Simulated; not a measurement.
## Ga2Cu: the effect of dispersion

Crystal: Ga2Cu.

```
Ga Cu
1.0
     2.83000    0.00000    0.00000
     0.00000    2.83000    0.00000
     0.00000    0.00000    5.83900
Ga Cu
2 1
Direct
  0.50000 0.50000 0.70500
  0.50000 0.50000 0.29500
  0.00000 0.00000 0.00000
```

Alike in all runs:

```yaml
Program: an electronic-structure code
Task: relaxation of cell and atoms
Functional: PBE
Potentials_or_basis: built-in PAW
Cutoff: "420 eV (not typed: the program's choice for these potentials)"
k_mesh: 9 × 9 × 5
Occupations: fermi-dirac, width 0.05 eV
Spin: no spin polarisation
```

Each run relaxes the cell or the atoms first.

One run gave: relaxed volume 15.93 Å³/atom; relaxed volume 15.93 Å³/atom. Which dispersion did it use?
A. D4
B. D3(BJ)-ATM
C. D3(BJ)
D. none

D.

```tsv
dispersion	relaxed volume (Å³/atom)	relaxed volume (Å³/atom)
none	15.93	15.93
D3(BJ)	15.16	15.16
D3(BJ)-ATM	15.28	15.28
D4	15.01	15.01
```

Caveats: the plane-wave basis is chosen anew once the cell has moved, so the energies of steps on either side of that aren't comparable; pairwise dispersion overbinds metals, which lowers pressure and volume (some runs).

Time and hardware: 4 timed runs behind this (inputs of 3 atoms) took 11 to 14 s of wall time each, on 2 threads of Arm Neoverse V1. Of these: PBE cell relaxation, 11 s; PBE+D4 cell relaxation, 13 s. The times give a sense of scale, and aren't a controlled comparison. The hosts were shared, so the times are rough. The program was a development build.
